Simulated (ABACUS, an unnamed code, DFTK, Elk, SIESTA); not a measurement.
## Equation of state of ZrC under PBE

The structure is cubic, space group Fm-3m (No. 225). The conventional cell has a = 4.730 Å, b = 4.730 Å, c = 4.730 Å, α = 90.00°, β = 90.00°, γ = 90.00°. Zr (site symmetry m-3m) has 6 C at 2.37 Å as nearest neighbours. C (site symmetry m-3m) has 6 Zr at 2.37 Å as nearest neighbours.

The cell was scaled at fixed shape and fractions and run with SIESTA, files PseudoDojo sr-pbe-0.4.1-standard, DZP (energy shift 0.003 Ry; two zetas on semicore shells); PBE, k mesh 10 × 10 × 10 on the cell of 2 atoms, fermi-dirac occupations of 0.05 eV, no spin polarisation, no spin-orbit coupling. Energies are those that the program minimises, any entropy of the smearing included. For a metal such a mesh isn't converged to the digits shown.

```csv
V (Å³/atom),energy over the lowest row (meV/atom)
12.4343,31.25
12.6989,12.15
12.9634,2.11
13.2280,0.00
13.4925,?
13.7571,16.72
14.0217,34.16
```

Problem. Fit the third-order Birch-Murnaghan form, give V0, B0 and B′, and predict the energy left open.

Solution. With y = (V0/V)^(2/3), E = E0 + (9 V0 B0/16) [(y - 1)³ B′ + (y - 1)² (6 - 4y)]. Least squares through the rows shown give V0 = 13.1679 Å³/atom, E0 = -0.19 meV, B0 = 222.4 GPa (1 eV/Å³ = 160.218 GPa) and B′ = 4.36, with a largest miss of 0.03 meV. At V = 13.4925 the form with these constants gives 5.13 meV; the run gave 5.07 meV an atom. Other set-ups at this level, from all their volumes (Å³/atom, GPa): ABACUS, PseudoDojo NC SR 0.4.1 PBE standard, plane waves: V0 13.061, B0 221.6; the unnamed code, unnamed-code PAW (earlier soft set): V0 13.054, B0 221.9; DFTK, PseudoDojo SR PBE 0.4.1 standard (PBE): V0 13.060, B0 221.6; Elk, all-electron APW+lo, large basis: V0 13.055, B0 221.8.

Wall times with 2 atoms in the input: PBE equation of state in the unnamed code, 5.2 s on one thread. The hosts were shared, so the times are rough. The unnamed code was a development build.
